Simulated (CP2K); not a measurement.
PbO (Litharge):

```
CELL_PARAMETERS angstrom
3.99000 0.00000 0.00000
0.00000 3.99000 0.00000
0.00000 0.00000 5.01000
ATOMIC_POSITIONS crystal
Pb 0.50000 0.00000 0.76000
Pb 0.00000 0.50000 0.24000
O 0.50000 0.50000 0.00000
O 0.00000 0.00000 0.00000
```

Program: CP2K 2026.2. Alike in all runs: task band structure; no spin polarisation; cell as given; k mesh 7 × 7 × 6. Hardware: 4 MPI ranks on AMD EPYC 9R45 96-Core Processor (Zen 5), with other jobs on the host.

Order these runs on this cell by their wall time, lowest first.
A. level r2SCAN; potentials or basis POTENTIAL_UZH Pb GTH-SCAN-q4, O GTH-SCAN-q6; TZVP-MOLOPT-SCAN-GTH basis; smearing fermi-dirac 0.1 eV; EPS_DEFAULT 1.0E-9; NGRIDS 4; bands added on the path 2; CUTOFF of the grids 850 Ry
B. level LDA; potentials or basis GTH_POTENTIALS Pb GTH-PADE-q4, O GTH-PADE-q6; TZVP-MOLOPT-PBE-GTH basis; smearing fermi-dirac 0.05 eV; EPS_DEFAULT 1.0E-9; NGRIDS 5; bands added on the path 4; CUTOFF of the grids 600 Ry
C. level TB-mBJ; potentials or basis POTENTIAL_UZH Pb GTH-PBE-q4, O GTH-PBE-q6; TZVP-MOLOPT-PBE-GTH basis; smearing fermi-dirac 0.01 eV; EPS_DEFAULT 1.0E-10; NGRIDS 4; bands added on the path 6; CUTOFF of the grids 850 Ry

B (4.9 s), A (10 s), C (23 s).

Caveats: this is a model potential without an energy functional, so only levels have meaning (some runs).

Not every run made on this cell is shown here.
